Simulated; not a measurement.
The system is LuSi2Rh2.

```
Lu Rh Si
1.0
    -2.00250    2.00250    4.91500
     2.00250   -2.00250    4.91500
     2.00250    2.00250   -4.91500
Lu Rh Si
1 2 2
Cartesian
  0.0000 0.0000 0.0000
  2.0025 0.0000 2.4575
  0.0000 2.0025 2.4575
  0.0000 0.0000 6.2715
  0.0000 0.0000 3.5585
```

* Program: an electronic-structure code
* Task: single point
* Functional: PBE
* Potentials or basis: built-in PAW
* Cutoff: 420 eV (not typed: the program's choice for these potentials)
* k mesh: 9 × 9 × 9
* Occupations: fermi-dirac, width 0.05 eV
* Spin: no spin polarisation

On this cell: pressure 11.9 GPa; largest force 3.431 eV/Å; band gap on the k mesh none (metal or under the smearing width).

The same run follows on a disturbed copy (atoms moved at random, drawn with an rms of 0.05 Å):

```xyz
5
Lattice="-2.0025 2.0025 4.9150 2.0025 -2.0025 4.9150 2.0025 2.0025 -4.9150" Properties=species:S:1:pos:R:3 pbc="T T T"
Lu   -0.0334   -0.0081   -0.0519
Rh    1.9828   -0.0390    2.4731
Rh    0.0113    1.9767    2.4964
Si    0.0278    0.0208    6.2867
Si    0.0017    0.0145    3.5708
```

Q: What does the disturbed cell give?

A: The energy (extrapolated to zero smearing) moves by +16.4 meV/atom; pressure 12.5 GPa; largest force 3.583 eV/Å; band gap on the k mesh none (metal or under the smearing width).

Forces on the atoms (eV/Å):
```
Lu   0.149  0.049  0.538
Rh   0.552  0.901 -0.106
Rh  -0.106  0.447 -0.472
Si  -0.290 -0.812 -3.478
Si  -0.305 -0.585  3.519
```

Stress tensor (GPa, compression positive):
```
13.17 -0.04 -0.18
-0.04 14.75  0.48
-0.18  0.48  9.50
```

Caveats: forces of over 1 eV/Å show positions far from the minimum, so gaps and moduli don't describe the material at rest (some runs).

Time and hardware: of two timed runs behind this (PBE single point; inputs of 5 atoms), the shorter needed 9.1 s of wall time and the longer 79 s, on 2 threads of Arm Neoverse V1. Launch command: `dft run input.yaml --threads 2 --pin off --max-ram 5120MiB --backend cpu --events-out ev --progress --plain --runs-dir out`. The hosts were shared, and the program was a development build.
